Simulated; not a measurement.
## Debugging a calculation of SnPt3

The input below was meant for crystalline SnPt3, with PBE, plane waves and PAW.

```yaml
crystal:
  lattice:
    - [4.0, 0.0, 0.0]
    - [0.0, 4.0, 0.0]
    - [0.0, 0.0, 4.0]
  atoms:
    - { symbol: Sn, position: [0.0, 0.0, 0.0] }
    - { symbol: Pt, position: [0.0, 0.5, 0.5] }
    - { symbol: Pt, position: [0.5, 0.0, 0.5] }
    - { symbol: Pt, position: [0.5, 0.5, 0.0] }
basis:
  ecutwfc: 420
kpoints:
  mp_grid: { grid: [10, 10, 10] }
hamiltonian:
  xc: pbe
scf:
  occupations: { method: gaussian, width: 0.1 }
  n_extra_bands: 0
output:
  forces: true
  stress: true
  eigenvalues: true
```

The program printed:

```text
Error: inconsistent input (scf.n_extra_bands, scf.occupations.method): n_bands = 34 leaves no empty band above the 34 bands per channel that the deck's 68 electrons occupy, and the occupations search for the Fermi level (a smearing at a finite width, or tetrahedra): a level found among occupied bands alone can fill a metal as an insulator …
```

**Question.** Why did this happen?

**Answer.** The fault is no empty bands beside a smearing. A smearing spreads electrons over states above the Fermi level, and these must be among the bands solved. The cure is more bands.

The change to the input:

```diff
 scf:
-  n_extra_bands: 0
```

With the mended input the run converges and gives no gap, a pressure of 10.11 GPa.